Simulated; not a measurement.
Debugging a phonon calculation by finite displacements of CaB₂, space group P6/mmm (unnamed code through its Python package).

`run_phonons.py`:
```python
"""Phonons of CaB2 by finite displacements."""

from pathlib import Path

import dft as az
from ase import Atoms
import numpy as np

atoms = Atoms(
    ["Ca", "B", "B"],
    scaled_positions=[
        [0.0, 0.0, 0.0],
        [1 / 3, 2 / 3, 0.5],
        [2 / 3, 1 / 3, 0.5],
    ],
    cell=[
        [3.22643, 0.0, 0.0],
        [-1.613215, 2.794171, 0.0],
        [0.0, 0.0, 4.067392],
    ],
    pbc=True,
)
structure = az.Crystal.from_ase(atoms)

# the cell itself: zone-centre modes alone
calculation = structure.calculation()
calculation = calculation.occupations("Fermi-Dirac", width=100 * az.meV)
calculation = calculation.functional("PBE")
calculation = calculation.basis(16 * az.Ha)
calculation = calculation.kpoints(10, 10, 7)
calculation = calculation.phonons("fd", supercell=0, amplitude=0.03)
res = calculation.run(threads=1, runs_dir="out")
folder = Path(res.output_folder) / "results"
ph = res.phonons

for mode, w in enumerate(ph.gamma_omega_inv_cm, start=1):
    print(f"Gamma mode {mode:2d}: {w:8.1f} 1/cm  {w / 33.35641:7.3f} THz")
print(f"{ph.n_members} displaced supercells, sum-rule residual {ph.asr_residual_pre_ev_ang2:.1e} eV/A^2")
optical = np.sort(ph.gamma_omega_inv_cm)
print("imaginary modes at Gamma:", int((optical < -10).sum()), "- highest mode", round(float(optical[-1]), 1), "1/cm")
```

```console
$ python run_phonons.py
Traceback (most recent call last):
  File "run_phonons.py", line 32, in <module>
    res = calculation.run(threads=1, runs_dir="out")
  ...
dft.RefusalError: YAML parse error: error: line 23 column 15: invalid value: integer `0`, expected a nonzero u8
  --> <input>:23:15
   |
21 | phonons:
22 |   method: fd
23 |   supercell: [0, 0, 0]
   |               ^ invalid value: integer `0`, expected a nonzero u8
24 |   amplitude: 0.03
25 | checkpoint: { write: <dir> compress: false, write_wavefunctions: false, wr…
   |
```
(Library frames cut from the traceback.)

Find the fault and give the corrected script.

The fault: supercell of zero. The change:

```diff
--- before
+++ after
@@ -30,3 +30,3 @@
 calculation = calculation.kpoints(10, 10, 7)
-calculation = calculation.phonons("fd", supercell=0, amplitude=0.03)
+calculation = calculation.phonons("fd", supercell=1, amplitude=0.03)
 res = calculation.run(threads=1, runs_dir="out")
```

After the fix:

```console
$ python run_phonons.py
Gamma mode  1:      0.0 1/cm    0.000 THz
Gamma mode  2:      0.0 1/cm    0.000 THz
Gamma mode  3:      0.0 1/cm    0.000 THz
Gamma mode  4:    277.4 1/cm    8.316 THz
Gamma mode  5:    277.4 1/cm    8.316 THz
Gamma mode  6:    339.4 1/cm   10.175 THz
Gamma mode  7:    339.4 1/cm   10.175 THz
Gamma mode  8:    370.6 1/cm   11.110 THz
Gamma mode  9:    644.4 1/cm   19.319 THz
4 displaced supercells, sum-rule residual 2.9e-03 eV/A^2
imaginary modes at Gamma: 0 - highest mode 644.4 1/cm
```

Caveats:
- The cell isn't relaxed first, so the values belong to this volume.
- For a metal this k-point mesh is coarse: on a finer one energies can move by several to tens of meV an atom and pressures by half a GPa or more, differences at one mesh by less.
- This cell is a computed structure, which may not be the phase found in nature.
- The structure is taken as given and the supercell is small; imaginary modes can come from an unrelaxed or unstable start. Phonons of metals also depend on mesh and smearing.
- Wall time of the script: 75 s on 1 thread of Intel(R) Xeon(R) Processor @ 2.50GHz (Skylake/Cascade Lake), with other jobs on the host, peak memory 0.52 GiB.

(Lines on the test bed's own set-up are left out of the output.)
